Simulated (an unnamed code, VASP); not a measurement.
# Two plane-wave programs on Li2S

```xyz
3
Lattice="-0.3425 2.9712 2.9712 2.6287 0.0000 2.6287 2.6287 2.6287 0.0000" Properties=species:S:1:pos:R:3 pbc="T T T"
Li    1.4234    1.2053    1.2053
Li    3.4916    4.3946    4.3946
S     0.0000    0.0000    0.0000
```

Alike in both runs: task single point; functional PBE; k mesh 8 × 8 × 8; occupations gaussian, width 0.02 eV; no spin polarisation.

|  | VASP | unnamed code |
| --- | --- | --- |
| version | VASP 6.6.1 | unnamed code |
| potentials or method | VASP PAW PBE potentials, release 64 (Li_sv, S) | scalar-relativistic, plane waves, PAW |
| plane-wave cutoff (eV) | 520 | 420 |
| valence electrons in the cell | 12 | 12 |

|  | VASP | unnamed code | unnamed code less VASP |
| --- | --- | --- | --- |
| gap on the k mesh at the Fermi level (eV) | 3.59 | 3.60 | +0.002 |
| least direct gap on the mesh (eV) | 4.01 | 4.01 | +0.001 |
| rms of the force components (eV/Å) | 0.494 | 0.486 | -0.0076 |

Atom by atom the forces differ by 0.008 eV/Å (rms over components). The functional is the same, so the differences come from potentials, cutoffs and numerics.

Caveats: forces of over 1 eV/Å show positions far from the minimum, so gaps and moduli don't describe the material at rest. A k mesh can miss the band edges.

Time and hardware:

- unnamed code: 3.6 s of wall time on 1 thread (processor not recorded), started by `dft run input.yaml --threads 1 --pin off --max-ram 1331MiB --backend cpu --events-out ev --progress --plain --runs-dir out`.

Each run was timed once on a shared host, so it is rough. A time includes anything else that the run computed. The unnamed code was a development build. These times show the scale of the cost.
